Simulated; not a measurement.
Spin-resolved density of states of EuSe (Fm-3m)

```
Eu Se
1.0
     0.00000    3.09550    3.09550
     3.09550    0.00000    3.09550
     3.09550    3.09550    0.00000
Eu Se
1 1
Direct
  0.00000 0.00000 0.00000
  0.50000 0.50000 0.50000
```

The geometry is a structure as deposited in COD, held fixed and not relaxed.

Settings: LDA, 11×11×11 k mesh, Fermi–Dirac smearing of 0.05 eV. LAPW is all-electron LAPW. Site moments are integrated in spheres about the atoms. Start moments (μB): Eu1 7. DFT+U (Dudarev's form): U = 3.0 eV on Eu f.

Density of states, smoothed by a Gaussian of 0.15 eV:

```
E − E_F (eV)  majority (states/eV/cell)  minority (states/eV/cell)
       -7.00                       0.00                       0.00
       -6.75                       0.00                       0.00
       -6.50                       0.00                       0.00
       -6.25                       0.00                       0.00
       -6.00                       0.00                       0.00
       -5.75                       0.00                       0.00
       -5.50                       0.00                       0.00
       -5.25                       0.00                       0.00
       -5.00                       0.00                       0.00
       -4.75                       0.00                       0.00
       -4.50                       0.09                       0.01
       -4.25                       0.37                       0.13
       -4.00                       0.82                       0.45
       -3.75                       1.08                       0.88
       -3.50                       0.90                       1.05
       -3.25                       0.64                       0.82
       -3.00                       1.68                       0.71
       -2.75                       3.11                       2.21
       -2.50                       2.16                       2.75
       -2.25                       0.95                       1.72
       -2.00                       0.19                       0.91
       -1.75                       0.01                       0.31
       -1.50                       0.00                       0.05
       -1.25                       0.02                       0.00
       -1.00                       1.70                       0.00
       -0.75                      13.73                       0.00
       -0.50                      10.92                       0.00
       -0.25                       1.54                       0.00
        0.00                       0.10                       0.00
        0.25                       0.06                       0.00
        0.50                       0.12                       0.03
        0.75                       0.18                       0.10
        1.00                       0.25                       0.17
        1.25                       0.34                       0.23
        1.50                       0.47                       0.29
        1.75                       0.60                       0.39
        2.00                       0.70                       0.53
        2.25                       0.79                       0.64
        2.50                       0.84                       0.72
        2.75                       0.84                       0.76
        3.00                       0.94                       0.76
        3.25                       1.28                       0.65
        3.50                       1.64                       0.83
        3.75                       1.77                       1.18
        4.00                       2.10                       1.43
        4.25                       2.01                       1.42
        4.50                       1.77                       1.50
```

What spin moment does the cell carry?

7.00 μB. Site moments (μB): Eu1 6.96, Se2 -0.06.

Löwdin populations of d and f shells (filled inner shells left out):

```csv
shell,up,down
Eu1 5d,0.77,0.65
Eu1 4f,6.95,0.02
```

Spin–orbit coupling is left out although heavy atoms are present. With open f shells a run can end in a state that isn't the lowest. The magnetic state is the one that this cell and start allow. It needn't be the compound's measured order, which may need a larger cell or be absent.

Time and hardware: the run behind this (2 atoms in its input) took 63 s of wall time on one thread of Arm Neoverse V1, with a peak memory of 0.62 GiB. Command: `dft run input.yaml --threads 1 --pin off --max-ram 3072MiB --backend cpu --events-out ev --progress --plain --runs-dir out`. The host was shared, and the program was a development build.
